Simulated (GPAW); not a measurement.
Crystal: PtSe2 (Sudovikovite).

```
CELL_PARAMETERS angstrom
3.72400 0.00000 0.00000
-1.86200 3.22508 0.00000
0.00000 0.00000 5.06200
ATOMIC_POSITIONS crystal
Pt 0.00000 0.00000 0.00000
Se 0.66667 0.33333 0.75000
Se 0.33333 0.66667 0.25000
```

| Item | Value |
| --- | --- |
| Program | GPAW 26.7.0 |
| Task | relaxation of cell and atoms |
| Functional | MS2 |
| Potentials or basis | GPAW PAW data sets (gpaw-data 1.2.1) |
| Cutoff | 600 eV |
| Basis | pw |
| k mesh | 6 × 6 × 4 |
| Occupations | fermi-dirac, width 0.05 eV |
| Spin | no spin polarisation |

At the start: pressure 2.5 GPa; volume 20.27 Å³/atom.

Question: Where does the relaxation end?

Answer: Over 14 steps the energy falls by 12.3 meV/atom and the volume is 23.14 Å³/atom (+14.2 %); space group P-3m1 (No. 164, to 0.05 Å).

Step by step:
```csv
step,energy change (eV),largest force (eV/Å),pressure (GPa),volume (Å³)
1,0.0000,0.1559,2.49,60.80
2,-0.0041,0.0729,1.73,61.07
3,-0.0079,0.0829,0.26,61.66
4,-0.0083,0.0886,0.15,61.75
5,-0.0113,0.0804,-0.44,62.50
6,-0.0129,0.0304,-0.48,62.94
7,-0.0140,0.0368,-0.25,63.22
8,-0.0149,0.0793,0.00,63.37
9,-0.0171,0.1352,0.45,63.72
10,-0.0224,0.2025,1.07,64.78
11,-0.0282,0.2864,1.78,67.35
12,-0.0329,0.1695,1.15,67.64
13,-0.0367,0.0104,0.14,69.08
14,-0.0369,0.0086,0.05,69.41
```

Final structure:
```
CELL_PARAMETERS angstrom
3.70132 0.00000 0.00000
-1.85066 3.20543 0.00000
0.00000 0.00000 5.85035
ATOMIC_POSITIONS crystal
Pt 0.00000 0.00000 0.00000
Se 0.66667 0.33333 0.77798
Se 0.33333 0.66667 0.22202
```

Caveat: the real-space grid changes only in steps as the cell moves; the PAW data sets were made with another functional, which shifts forces and pressure a little; the volume moved by +14 % from the deposited cell, more than functionals usually miss.

Timing: the MS2 cell relaxation behind this (3 atoms in its input) needed 34 min (wall time) on one thread of Arm Neoverse V1. The host was shared, so the time is rough.
